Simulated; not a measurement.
# LaAs: convergence with xc grid

The system is LaAs.

```xyz
2
Lattice="0.0000 3.0755 3.0755 3.0755 0.0000 3.0755 3.0755 3.0755 0.0000" Properties=species:S:1:pos:R:3 pbc="T T T"
La    3.0755    3.0755    3.0755
As    0.0000    0.0000    0.0000
```

```yaml
Program: an electronic-structure code
Task: convergence study
Functional: LDA
Potentials_or_basis: built-in PAW
Cutoff: "420 eV (not typed: the program's choice for these potentials)"
k_mesh: 6 × 6 × 6
Occupations: methfessel-paxton, width 0.1 eV
Spin: no spin polarisation
```

These are the settings of the first run; the series varies xc grid, with any setting tied to it.

Hardware: 2 threads of Arm Neoverse V1 (shared host).

| xc grid | energy less the tightest run, at zero smearing (meV/atom) | SCF cycles | CPU time (s) | peak memory (GiB) |
| --- | --- | --- | --- | --- |
| 1 | 0.00 | 6 | 1.3 | 0.31 |
| 2 | 0.00 | 6 | 1.3 | 0.31 |
| 3 | 0.00 | 6 | 1.3 | 0.31 |
| 4 | 0.00 | 6 | 1.4 | 0.33 |
| 5 | 0.00 | 6 | 1.5 | 0.36 |

Against the tightest run, the energy stays within 1 meV/atom from 1 on. The tightest run that finished is the yardstick and may itself not be fully converged.

 Spin-orbit coupling is left out, which matters for the levels of La.
